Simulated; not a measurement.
# FeN: further runs on the relaxed cell, part 2 of 3

Aim: for FeN, relax it again with other functionals.

DFT PBE, scalar-relativistic, plane waves, PAW. Steps at another level of theory say so in their titles or inputs.

## (3) Relaxing with PBE+D3(BJ)

Contents of input.yaml:

```yaml
crystal:
  lattice:
    - [0.0, 2.111642008, 2.111642008]
    - [2.111642008, 0.0, 2.111642008]
    - [2.111642008, 2.111642008, 0.0]
  atoms:
    - { symbol: Fe, position: [0.0, 0.0, 0.0] }
    - { symbol: "N", position: [0.75, 0.75, 0.75] }
basis:
  ecutwfc: 420
kpoints:
  mp_grid: { grid: [18, 18, 18] }
hamiltonian:
  xc: pbe
  dispersion: d3bj
scf:
  occupations: { method: gaussian, width: 0.1 }
output:
  forces: true
  stress: true
  eigenvalues: true
relax:
  adjacent_minimum: "off"
  f_tol: 0.005
  max_steps: 50
  cell: { stress_tol: 0.05 }
```

Started as:

```bash
$ dft run input.yaml --threads 1 --pin off --max-ram 2560MiB --backend cpu --events-out ev --progress --plain --runs-dir out
```

The log of the run:

```text
Warning: RAYON_NUM_THREADS=1 ignored (pool sized by the plan → 1); use --threads N
Engine: dft, aarch64-unknown-linux-gnu
Pseudopotentials: kind: paw
Pseudopotential: Fe, paw, valence charge 16, recommended cutoff 420 eV (normal), Fe.paw
Pseudopotential: N, paw, valence charge 5, recommended cutoff 420 eV (normal), N.paw
Functional definition: PBE
  parameter kappa = 0.804
  parameter beta = 0.06672455060314922
  exchange = pbe_x(kappa = kappa, mu = beta*pi^2/3)
  correlation = pbe_c(beta = beta)
Crystal: 2 atoms, lattice volume = 18.832 Å³
Basis set: ecut = 420 eV, 339 PW (Γ), exchange–correlation on 40×40×40 points (8 copies of the dense FFT grid, shifted against one another)
Bands: 15, of which v1, the nominal top of the filled ones, is band 11 counted from 1 (10 counted from 0)
Symmetry: 24 space group operations
Space group: F-43m (ITA 216), of the structure as read, at distance tolerance 2.7e-5 Å
k-points: 195 of 5832 (time reversal used)
Non-local potential: Fe, projectors of the file, l = 0: 3, l = 1: 2, l = 2: 3, l = 3: 1
Non-local potential: N, projectors of the file, l = 0: 2, l = 1: 2, l = 2: 1
PAW form: soft (Blöchl's): semilocal exchange-correlation on the pseudo side does not see the compensation charge
PAW one-centre angular grid: Fe, 590 points (default); XC on 64 Gauss nodes
PAW one-centre angular grid: N, 110 points (default); XC on 64 Gauss nodes
Initial density: superposition of atomic densities (neutral atoms: chi_scale 0, normalization atom), corrected by the library's trained network
Initial wavefunctions: pseudopotential atomic-orbital guess
Functional: x = pbe(κ = 0.804, μ = 0.2195149727645171), c = pbe(β = 0.06672455060314922)
SCF iter   1: F=—  HF=-4865.248764 eV  |F-HF|=—  |Δ(HF+E_count)|=         —  Δρ=2.73e-3  dr2=4.56e-4  ethr=1.77e-3  ⟨swp⟩=4.6  Hψ=13131  notcnv=0
preconditioner: auto → none  [metal: Δε(μ)=0.004 eV  Ē_g=10.976 eV  σ=0.100 eV  W_gap=0.02  n_scr=8 (ndim 8)  ℏωp=30.9 eV  f_vac=0.000  D(μ)=1.35/eV (n_scr^D=14)  sad-step TF]
SCF iter   2: F=—  HF=-4865.249610 eV  |F-HF|=—  |Δ(HF+E_count)|=   8.46e-4  Δρ=1.53e-3  dr2=1.54e-4  ethr=2.17e-6  ⟨swp⟩=2.2  Hψ=6042  notcnv=0
SCF iter   3: F=—  HF=-4865.249826 eV  |F-HF|=—  |Δ(HF+E_count)|=   2.16e-4  Δρ=2.32e-4  dr2=4.24e-6  ethr=7.32e-7  ⟨swp⟩=2.0  Hψ=3898  notcnv=0
SCF iter   4: F=—  HF=-4865.249828 eV  |F-HF|=—  |Δ(HF+E_count)|=   2.52e-6  Δρ=1.15e-4  dr2=1.39e-6  ethr=2.02e-8  ⟨swp⟩=2.0  Hψ=4901  notcnv=0
iter 5 did not close the SCF: its close was put off for the readings that it lacked (scf_convergence_deferred on its scf_iter line)
SCF iter   5: F=-4865.249828 eV  HF=-4865.249828 eV  |F-HF|=1.59e-8  |Δ(HF+E_count)|=   1.03e-7  Δρ=1.84e-5  dr2=4.09e-8  ethr=6.60e-9  ⟨swp⟩=2.9  Hψ=4096  notcnv=0
SCF iter   6: F=-4865.249828 eV  HF=-4865.249828 eV  |F-HF|=1.11e-10  |Δ(HF+E_count)|=   1.23e-8  Δρ=3.28e-6  dr2=9.13e-10  ethr=1.95e-10  ⟨swp⟩=2.9  Hψ=10008  notcnv=0
SCF 1 converged in 6 iterations: F = -4865.249828 eV  dr2 = 9.13e-10
relax step   1: F+E_penalty+E_count = -4865.24982839 eV  Δ(F+E_penalty+E_count) = +0.000e0 eV  max|allowed force component| = 7.459e-17 eV/Å  Δτ_max = 0.0000 Å  P = -4.260 GPa  Ω = 18.832 Å³  (6 SCF iters, dr2 threshold 1.00e-7 eV, accepted)
Crystal: 2 atoms, lattice volume = 18.684 Å³
Initial density: handed on by an earlier stage of this run
Initial wavefunctions: those handed on with the density
iter 1 solved again at ethr=4.36e-6 eV; its pass at ethr=3.10e-3 eV (dr2=9.16e-4 eV) is discarded
SCF iter   1: F=—  HF=-4865.253518 eV  |F-HF|=—  |Δ(HF+E_count)|=         —  Δρ=2.35e-3  dr2=8.80e-4  ethr=4.36e-6  ⟨swp⟩=2.2  Hψ=16366  notcnv=0
preconditioner: auto → none  [metal: Δε(μ)=0.003 eV  Ē_g=11.039 eV  σ=0.100 eV  W_gap=0.02  n_scr=8 (ndim 8)  ℏωp=31.0 eV  f_vac=0.000  D(μ)=1.34/eV (n_scr^D=14)]
SCF iter   2: F=—  HF=-4865.253413 eV  |F-HF|=—  |Δ(HF+E_count)|=   1.05e-4  Δρ=1.04e-3  dr2=1.74e-4  ethr=4.19e-6  ⟨swp⟩=1.0  Hψ=2925  notcnv=0
SCF iter   3: F=—  HF=-4865.253389 eV  |F-HF|=—  |Δ(HF+E_count)|=   2.40e-5  Δρ=8.41e-5  dr2=5.24e-7  ethr=8.28e-7  ⟨swp⟩=1.2  Hψ=3102  notcnv=0
iter 4 did not close the SCF: its close was put off for the readings that it lacked (scf_convergence_deferred on its scf_iter line)
SCF iter   4: F=-4865.253389 eV  HF=-4865.253389 eV  |F-HF|=1.95e-8  |Δ(HF+E_count)|=   1.18e-7  Δρ=2.86e-5  dr2=5.42e-8  ethr=2.49e-9  ⟨swp⟩=2.4  Hψ=4696  notcnv=0
iter 5 did not close the SCF: its close was put off for the readings that it lacked (scf_convergence_deferred on its scf_iter line)
SCF iter   5: F=-4865.253389 eV  HF=-4865.253389 eV  |F-HF|=5.52e-10  |Δ(HF+E_count)|=   1.31e-8  Δρ=7.47e-6  dr2=3.48e-9  ethr=2.58e-10  ⟨swp⟩=2.7  Hψ=4471  notcnv=0
SCF iter   6: F=-4865.253389 eV  HF=-4865.253389 eV  |F-HF|=2.00e-11  |Δ(HF+E_count)|=   1.99e-9  Δρ=1.30e-6  dr2=1.33e-10  ethr=1.66e-11  ⟨swp⟩=1.4  Hψ=8069  notcnv=0
SCF 2 converged in 6 iterations: F = -4865.253389 eV  dr2 = 1.33e-10
relax step   2: F+E_penalty+E_count = -4865.25338893 eV  Δ(F+E_penalty+E_count) = -3.561e-3 eV  max|allowed force component| = 2.082e-17 eV/Å  Δτ_max = 0.0000 Å  P = -2.103 GPa  Ω = 18.684 Å³  energy of the carried Pulay correction = +6.137e-4 eV  (6 SCF iters, dr2 threshold 2.00e-7 eV, accepted)
Crystal: 2 atoms, lattice volume = 18.542 Å³
iter 1 solved again at ethr=4.09e-6 eV; its pass at ethr=3.10e-3 eV (dr2=8.59e-4 eV) is discarded
SCF iter   1: F=—  HF=-4865.255023 eV  |F-HF|=—  |Δ(HF+E_count)|=         —  Δρ=2.29e-3  dr2=8.28e-4  ethr=4.09e-6  ⟨swp⟩=2.1  Hψ=16367  notcnv=0
preconditioner: auto → none  [metal: Δε(μ)=0.002 eV  Ē_g=11.102 eV  σ=0.100 eV  W_gap=0.01  n_scr=8 (ndim 8)  ℏωp=31.1 eV  f_vac=0.000  D(μ)=1.33/eV (n_scr^D=14)]
SCF iter   2: F=—  HF=-4865.254923 eV  |F-HF|=—  |Δ(HF+E_count)|=   1.00e-4  Δρ=1.01e-3  dr2=1.63e-4  ethr=3.94e-6  ⟨swp⟩=1.0  Hψ=2925  notcnv=0
SCF iter   3: F=—  HF=-4865.254898 eV  |F-HF|=—  |Δ(HF+E_count)|=   2.50e-5  Δρ=8.31e-5  dr2=5.11e-7  ethr=7.78e-7  ⟨swp⟩=1.2  Hψ=3119  notcnv=0
iter 4 did not close the SCF: its close was put off for the readings that it lacked (scf_convergence_deferred on its scf_iter line)
SCF iter   4: F=-4865.254898 eV  HF=-4865.254898 eV  |F-HF|=1.69e-8  |Δ(HF+E_count)|=   1.00e-7  Δρ=2.79e-5  dr2=5.07e-8  ethr=2.43e-9  ⟨swp⟩=2.3  Hψ=4698  notcnv=0
iter 5 did not close the SCF: its close was put off for the readings that it lacked (scf_convergence_deferred on its scf_iter line)
SCF iter   5: F=-4865.254898 eV  HF=-4865.254898 eV  |F-HF|=6.76e-10  |Δ(HF+E_count)|=   1.36e-8  Δρ=6.79e-6  dr2=2.78e-9  ethr=2.42e-10  ⟨swp⟩=2.6  Hψ=4448  notcnv=0
SCF iter   6: F=-4865.254898 eV  HF=-4865.254898 eV  |F-HF|=2.73e-11  |Δ(HF+E_count)|=   1.79e-9  Δρ=1.13e-6  dr2=9.62e-11  ethr=1.33e-11  ⟨swp⟩=1.4  Hψ=8072  notcnv=0
SCF 3 converged in 6 iterations: F = -4865.254898 eV  dr2 = 9.62e-11
relax step   3: F+E_penalty+E_count = -4865.25489812 eV  Δ(F+E_penalty+E_count) = -1.509e-3 eV  max|allowed force component| = 2.544e-17 eV/Å  Δτ_max = 0.0000 Å  P = +0.052 GPa  Ω = 18.542 Å³  energy of the carried Pulay correction = +1.207e-3 eV  (6 SCF iters, dr2 threshold 2.00e-7 eV, accepted)
Crystal: 2 atoms, lattice volume = 18.545 Å³
iter 1 solved again at ethr=2.19e-9 eV; its pass at ethr=3.10e-3 eV (dr2=4.59e-7 eV) is discarded
SCF iter   1: F=—  HF=-4865.254883 eV  |F-HF|=—  |Δ(HF+E_count)|=         —  Δρ=5.33e-5  dr2=4.46e-7  ethr=2.19e-9  ⟨swp⟩=2.0  Hψ=16218  notcnv=0
preconditioner: auto → none  [metal: Δε(μ)=0.003 eV  Ē_g=11.099 eV  σ=0.100 eV  W_gap=0.02  n_scr=8 (ndim 8)  ℏωp=31.1 eV  f_vac=0.000  D(μ)=1.33/eV (n_scr^D=14)]
SCF iter   2: F=—  HF=-4865.254884 eV  |F-HF|=—  |Δ(HF+E_count)|=   1.41e-6  Δρ=2.59e-5  dr2=1.05e-7  ethr=2.12e-9  ⟨swp⟩=1.6  Hψ=3572  notcnv=0
iter 3 did not close the SCF: its close was put off for the readings that it lacked (scf_convergence_deferred on its scf_iter line)
SCF iter   3: F=-4865.254884 eV  HF=-4865.254884 eV  |F-HF|=7.27e-10  |Δ(HF+E_count)|=   1.28e-8  Δρ=3.38e-6  dr2=9.53e-10  ethr=4.98e-10  ⟨swp⟩=1.4  Hψ=3424  notcnv=0
iter 4 did not close the SCF: its close was put off for the readings that it lacked (scf_convergence_deferred on its scf_iter line)
SCF iter   4: F=-4865.254884 eV  HF=-4865.254884 eV  |F-HF|=1.46e-11  |Δ(HF+E_count)|=  1.70e-10  Δρ=7.88e-7  dr2=2.13e-11  ethr=4.54e-12  ⟨swp⟩=2.7  Hψ=4745  notcnv=0
iter 5 did not close the SCF: its close was put off for the readings that it lacked (scf_convergence_deferred on its scf_iter line)
SCF iter   5: F=-4865.254884 eV  HF=-4865.254884 eV  |F-HF|=1.82e-12  |Δ(HF+E_count)|=  1.82e-11  Δρ=1.29e-7  dr2=2.44e-12  ethr=1.00e-12  ⟨swp⟩=1.0  Hψ=2925  notcnv=0
SCF iter   6: F=-4865.254884 eV  HF=-4865.254884 eV  |F-HF|=0.00e0  |Δ(HF+E_count)|=  9.09e-13  Δρ=2.19e-8  dr2=3.75e-14  ethr=1.00e-12  ⟨swp⟩=1.1  Hψ=6658  notcnv=0
SCF 4 converged in 6 iterations: F = -4865.254884 eV  dr2 = 3.75e-14
relax step   4: F+E_penalty+E_count = -4865.25488433 eV  Δ(F+E_penalty+E_count) = +1.379e-5 eV  max|allowed force component| = 1.619e-17 eV/Å  Δτ_max = 0.0000 Å  P = -0.001 GPa  Ω = 18.545 Å³  energy of the carried Pulay correction = +1.193e-3 eV  (6 SCF iters, dr2 threshold 6.83e-9 eV, accepted)
Initial wavefunctions: pseudopotential atomic-orbital guess (no wavefunctions were taken with the density)
iter 1 solved again at ethr=1.68e-8 eV; its pass at ethr=3.10e-3 eV (dr2=3.52e-6 eV) is discarded
SCF iter   1: F=—  HF=-4865.253800 eV  |F-HF|=—  |Δ(HF+E_count)|=         —  Δρ=9.94e-5  dr2=4.03e-7  ethr=1.68e-8  ⟨swp⟩=3.0  Hψ=22209  notcnv=0
SCF iter   2: F=—  HF=-4865.253799 eV  |F-HF|=—  |Δ(HF+E_count)|=   3.96e-7  Δρ=5.17e-5  dr2=1.13e-7  ethr=1.92e-9  ⟨swp⟩=2.0  Hψ=3705  notcnv=0
SCF iter   3: F=—  HF=-4865.253799 eV  |F-HF|=—  |Δ(HF+E_count)|=   1.28e-7  Δρ=8.63e-6  dr2=8.02e-9  ethr=5.37e-10  ⟨swp⟩=2.6  Hψ=4751  notcnv=0
SCF iter   4: F=—  HF=-4865.253799 eV  |F-HF|=—  |Δ(HF+E_count)|=   2.31e-9  Δρ=1.32e-6  dr2=1.37e-10  ethr=3.82e-11  ⟨swp⟩=2.7  Hψ=4641  notcnv=0
iter 5 did not close the SCF: its close was put off for the readings that it lacked (scf_convergence_deferred on its scf_iter line)
SCF iter   5: F=-4865.253799 eV  HF=-4865.253799 eV  |F-HF|=5.46e-12  |Δ(HF+E_count)|=  8.37e-11  Δρ=2.28e-7  dr2=1.43e-12  ethr=1.00e-12  ⟨swp⟩=1.1  Hψ=3114  notcnv=0
SCF iter   6: F=-4865.253799 eV  HF=-4865.253799 eV  |F-HF|=1.82e-12  |Δ(HF+E_count)|=  6.37e-12  Δρ=2.29e-8  dr2=1.96e-14  ethr=1.00e-12  ⟨swp⟩=3.8  Hψ=11078  notcnv=0
SCF 5 converged in 6 iterations: F = -4865.253799 eV  dr2 = 1.96e-14
relax step   5: F+E_penalty+E_count = -4865.25379929 eV  Δ(F+E_penalty+E_count) = +1.085e-3 eV  max|allowed force component| = 3.932e-17 eV/Å  Δτ_max = 0.0000 Å  P = -0.086 GPa  Ω = 18.545 Å³  stress off target by 8.55e-2 GPa  SCF on the basis re-selected at this cell (its energy is not comparable with the rows above)  (6 SCF iters)
basis re-selected at this cell: Δ(F+E_penalty+E_count) = +1.085e-3 eV, ΔP = -0.085 GPa vs the last step (what re-selecting the basis moved, of the pressure what is left beyond the Pulay correction that the steps carried, after the strain that the cell walked since its last selection, with what the two solves' SCF thresholds leave and, on support functions, any second-order correction that the steps lacked; it is no measure of the basis error at this ecutwfc). This SCF's stress stands 8.55e-2 GPa from its target on what of the cell is left free (relax.cell.stress_tol is 5.00e-2 GPa) and its largest allowed force component is 3.93e-17 eV/Å (relax.f_tol is 5.00e-3 eV/Å): not within both, so this SCF does not close the relaxation
Crystal: 2 atoms, lattice volume = 18.539 Å³
iter 1 solved again at ethr=6.59e-9 eV; its pass at ethr=3.10e-3 eV (dr2=1.38e-6 eV) is discarded
SCF iter   1: F=—  HF=-4865.253823 eV  |F-HF|=—  |Δ(HF+E_count)|=         —  Δρ=9.24e-5  dr2=1.35e-6  ethr=6.59e-9  ⟨swp⟩=2.2  Hψ=15988  notcnv=0
preconditioner: auto → none  [metal: Δε(μ)=0.003 eV  Ē_g=11.102 eV  σ=0.100 eV  W_gap=0.02  n_scr=8 (ndim 8)  ℏωp=31.1 eV  f_vac=0.000  D(μ)=1.33/eV (n_scr^D=14)]
SCF iter   2: F=—  HF=-4865.253824 eV  |F-HF|=—  |Δ(HF+E_count)|=   1.67e-6  Δρ=3.87e-5  dr2=2.39e-7  ethr=6.42e-9  ⟨swp⟩=1.0  Hψ=2925  notcnv=0
iter 3 did not close the SCF: its close was put off for the readings that it lacked (scf_convergence_deferred on its scf_iter line)
SCF iter   3: F=-4865.253824 eV  HF=-4865.253824 eV  |F-HF|=2.81e-10  |Δ(HF+E_count)|=   2.99e-8  Δρ=2.82e-6  dr2=9.04e-10  ethr=1.14e-9  ⟨swp⟩=1.1  Hψ=3068  notcnv=0
iter 4 did not close the SCF: its close was put off for the readings that it lacked (scf_convergence_deferred on its scf_iter line)
SCF iter   4: F=-4865.253824 eV  HF=-4865.253824 eV  |F-HF|=4.37e-11  |Δ(HF+E_count)|=  2.68e-10  Δρ=9.92e-7  dr2=7.46e-11  ethr=4.30e-12  ⟨swp⟩=2.1  Hψ=4270  notcnv=0
iter 5 did not close the SCF: its close was put off for the readings that it lacked (scf_convergence_deferred on its scf_iter line)
SCF iter   5: F=-4865.253824 eV  HF=-4865.253824 eV  |F-HF|=4.55e-12  |Δ(HF+E_count)|=  8.19e-12  Δρ=2.23e-7  dr2=5.04e-12  ethr=1.00e-12  ⟨swp⟩=2.8  Hψ=4405  notcnv=0
SCF iter   6: F=-4865.253824 eV  HF=-4865.253824 eV  |F-HF|=1.82e-12  |Δ(HF+E_count)|=  9.09e-13  Δρ=2.10e-8  dr2=2.84e-14  ethr=1.00e-12  ⟨swp⟩=1.0  Hψ=6630  notcnv=0
SCF 6 converged in 6 iterations: F = -4865.253824 eV  dr2 = 2.84e-14
relax step   6: F+E_penalty+E_count = -4865.25382426 eV  Δ(F+E_penalty+E_count) = -2.497e-5 eV  max|allowed force component| = 4.134e-17 eV/Å  Δτ_max = 0.0000 Å  P = -0.000 GPa  Ω = 18.539 Å³  energy of the carried Pulay correction = +2.349e-5 eV  (6 SCF iters, dr2 threshold 1.83e-8 eV, accepted)
iter 1 solved again at ethr=1.39e-8 eV; its pass at ethr=3.10e-3 eV (dr2=2.92e-6 eV) is discarded
SCF iter   1: F=—  HF=-4865.253762 eV  |F-HF|=—  |Δ(HF+E_count)|=         —  Δρ=5.15e-6  dr2=9.36e-10  ethr=1.39e-8  ⟨swp⟩=3.0  Hψ=22333  notcnv=0
SCF iter   2: F=—  HF=-4865.253765 eV  |F-HF|=—  |Δ(HF+E_count)|=   2.83e-6  Δρ=4.14e-6  dr2=9.67e-10  ethr=4.46e-12  ⟨swp⟩=3.0  Hψ=6201  notcnv=0
SCF iter   3: F=—  HF=-4865.253765 eV  |F-HF|=—  |Δ(HF+E_count)|=  3.97e-10  Δρ=1.47e-6  dr2=9.75e-11  ethr=4.46e-12  ⟨swp⟩=1.0  Hψ=2925  notcnv=0
iter 4 did not close the SCF: its close was put off for the readings that it lacked (scf_convergence_deferred on its scf_iter line)
SCF iter   4: F=-4865.253765 eV  HF=-4865.253765 eV  |F-HF|=2.73e-12  |Δ(HF+E_count)|=  8.91e-11  Δρ=1.46e-7  dr2=2.12e-12  ethr=1.00e-12  ⟨swp⟩=1.0  Hψ=2925  notcnv=0
iter 5 did not close the SCF: its close was put off for the readings that it lacked (scf_convergence_deferred on its scf_iter line)
SCF iter   5: F=-4865.253765 eV  HF=-4865.253765 eV  |F-HF|=0.00e0  |Δ(HF+E_count)|=  9.09e-13  Δρ=4.95e-8  dr2=9.02e-14  ethr=1.00e-12  ⟨swp⟩=1.0  Hψ=2925  notcnv=0
iter 6 did not close the SCF: its close was put off for the readings that it lacked (scf_convergence_deferred on its scf_iter line)
SCF iter   6: F=-4865.253765 eV  HF=-4865.253765 eV  |F-HF|=0.00e0  |Δ(HF+E_count)|=  9.09e-13  Δρ=1.62e-8  dr2=1.92e-14  ethr=1.00e-12  ⟨swp⟩=1.0  Hψ=2925  notcnv=0
iter 7 did not close the SCF: its close was put off for the readings that it lacked (scf_convergence_deferred on its scf_iter line)
SCF iter   7: F=-4865.253765 eV  HF=-4865.253765 eV  |F-HF|=0.00e0  |Δ(HF+E_count)|=    0.00e0  Δρ=6.29e-9  dr2=1.92e-15  ethr=1.00e-12  ⟨swp⟩=1.0  Hψ=2925  notcnv=0
SCF iter   8: F=-4865.253765 eV  HF=-4865.253765 eV  |F-HF|=9.09e-13  |Δ(HF+E_count)|=  9.09e-13  Δρ=1.94e-9  dr2=2.72e-16  ethr=1.00e-12  ⟨swp⟩=2.0  Hψ=8188  notcnv=0
SCF 7 converged in 8 iterations: F = -4865.253765 eV  dr2 = 2.72e-16
relax step   7: F+E_penalty+E_count = -4865.25376508 eV  Δ(F+E_penalty+E_count) = +5.918e-5 eV  max|allowed force component| = 4.481e-17 eV/Å  Δτ_max = 0.0000 Å  P = -0.001 GPa  Ω = 18.539 Å³  stress off target by 8.41e-4 GPa  SCF on the basis re-selected at this cell (its energy is not comparable with the rows above)  (8 SCF iters)
basis re-selected at this cell: Δ(F+E_penalty+E_count) = +5.918e-5 eV, ΔP = -0.000 GPa vs the last step (what re-selecting the basis moved, of the pressure what is left beyond the Pulay correction that the steps carried, after the strain that the cell walked since its last selection, with what the two solves' SCF thresholds leave and, on support functions, any second-order correction that the steps lacked; it is no measure of the basis error at this ecutwfc). This SCF's stress stands 8.41e-4 GPa from its target on what of the cell is left free (relax.cell.stress_tol is 5.00e-2 GPa) and its largest allowed force component is 4.48e-17 eV/Å (relax.f_tol is 5.00e-3 eV/Å): within both
SCF converged after 8 iterations
Free energy (F): -4865.253765 eV
Harris-Foulkes:  -4865.253765 eV  (|F-HF|=9.09e-13)
Internal energy: -4865.247136 eV  (E = F + TS)
E sigma→0 (E₀):  -4865.250451 eV
Entropy (-TS):   -0.006629 eV (-3.314 meV/atom)
Fermi energy:    15.270435 eV
--- Per-component energies (eV) ---
  E_band       = -247.148600
  E_kinetic    = 484.724085
  E_local      = -2576.347353  (includes V_loc(G=0)·N_el)
  E_nonlocal   = 260.877701
  E_hartree    = 1063.154455
  E_xc         = -178.565954
  E_vxc        = -229.061880  (∫ρ·V_xc dr)
  E_paw        = -1490.865334  (= ΣΔE_a)
  E_vpaw       = -313.650788  (= ΣTr[D̂ρ^β])
  E_aug_tail   = 0.000726  (compensation charges beyond the density's cutoff)
  E_ewald      = -2427.729094
  E_disp       = -0.496369  (pairwise vdW)
  E_smearing   = -0.006629  (= −TS)
  E_closure    = 0.000000  (closes the sum)
  Σ components = -4865.253765   (vs F -4865.253765, Δ=0.00e0)
--- Forces (eV/Å), atoms counted from 1 ---
  atom   1  Fe    -0.00000000    -0.00000000    -0.00000000
  atom   2  N     -0.00000000    -0.00000000    -0.00000000
  max |Σ_I F_I| component: 9.54e-17 eV/Å
--- Stress (GPa, compression-positive) ---
       -0.000841       0.000000       0.000000
        0.000000      -0.000841      -0.000000
       -0.000000       0.000000      -0.000841
  P = ⅓ Tr σ = -0.0008 GPa (-0.008 kbar)
--- Band table (eV; the first three rows and the last of 195) ---
  k-point 0: bands = ["-72.1248", "-38.1827", "-38.1827", "-38.1827", "-2.0990", "9.3367", "9.3367", "9.3367", "14.0446", "14.0446", "19.1354", "19.3440", "19.3440", "19.3440", "31.5711"]
  k-point 1: bands = ["-72.1245", "-38.1857", "-38.1832", "-38.1832", "-2.0543", "9.2777", "9.3566", "9.3566", "14.0327", "14.0327", "19.0223", "19.3114", "19.3114", "19.4795", "31.1869"]
  k-point 2: bands = ["-72.1236", "-38.1944", "-38.1845", "-38.1845", "-1.9244", "9.1166", "9.4129", "9.4129", "14.0037", "14.0037", "18.6705", "19.2134", "19.2134", "19.8895", "30.2658"]
  k-point 194: bands = ["-72.1111", "-38.2588", "-38.2398", "-38.2205", "0.0514", "8.4851", "9.9733", "10.9403", "12.7898", "13.9665", "14.9486", "15.7423", "16.8800", "24.8217", "28.0904"]
--- Relaxed structure (5 steps of the walk, 5 accepted, 2 SCFs on fresh bases) ---
  F+E_penalty+E_count = -4865.25376508 eV   max|allowed force component| = 4.481e-17 eV/Å   (the final SCF, on the basis selected at the relaxed cell)
  cell:  # Å, volume = 18.5395 Å³
    - [-9.426438260856843e-34, 2.1006610858315558, 2.1006610858315558]
    - [2.1006610858315558, 5.095372032895576e-35, 2.1006610858315558]
    - [2.1006610858315558, 2.1006610858315558, -4.585834829606032e-34]
  atoms:
    - { symbol: Fe, position: [4.536514835378808e-35, -6.056603576029299e-35, 1.370455005242708e-34] }
    - { symbol: N, position: [0.75, 0.75, 0.75] }
```

It took 47 s on 1 thread of Arm Neoverse V1, shared host; peak memory 0.36 GiB.

The steps of the relaxation:

| step | energy from step 1 (eV/cell) | largest force component (eV/Å) | pressure (GPa) | volume (Å³) |
| --- | --- | --- | --- | --- |
| 1 | 0.0000 | 0.0000 | -4.26 | 18.83 |
| 2 | -0.0036 | 0.0000 | -2.10 | 18.68 |
| 3 | -0.0051 | 0.0000 | 0.05 | 18.54 |
| 4 | -0.0051 | 0.0000 | 0.00 | 18.55 |
| 5 | -0.0040 | 0.0000 | -0.09 | 18.55 |
| 6 | -0.0040 | 0.0000 | 0.00 | 18.54 |
| 7 | -0.0039 | 0.0000 | 0.00 | 18.54 |

Step 1 is the start. Steps 5, 7 each repeat the geometry before them on a plane-wave basis chosen anew, so the energy can jump there without any move.

Lengths and angles in the start's conventional setting:

|  | before | after | change |
| --- | --- | --- | --- |
| a (Å) | 4.223 | 4.201 | -0.5 % |
| b (Å) | 4.223 | 4.201 | -0.5 % |
| c (Å) | 4.223 | 4.201 | -0.5 % |
| volume (Å³/atom) | 9.42 | 9.27 | -1.6 % |
| shortest distance (Å) | 1.829 | 1.819 | -0.5 % |
| space group (0.01 Å) | F-43m | F-43m | same |

Forces and stress were held to the start's 24 operations: a distortion of lower symmetry was not tested.

(Part 2 of 3 ends here.)
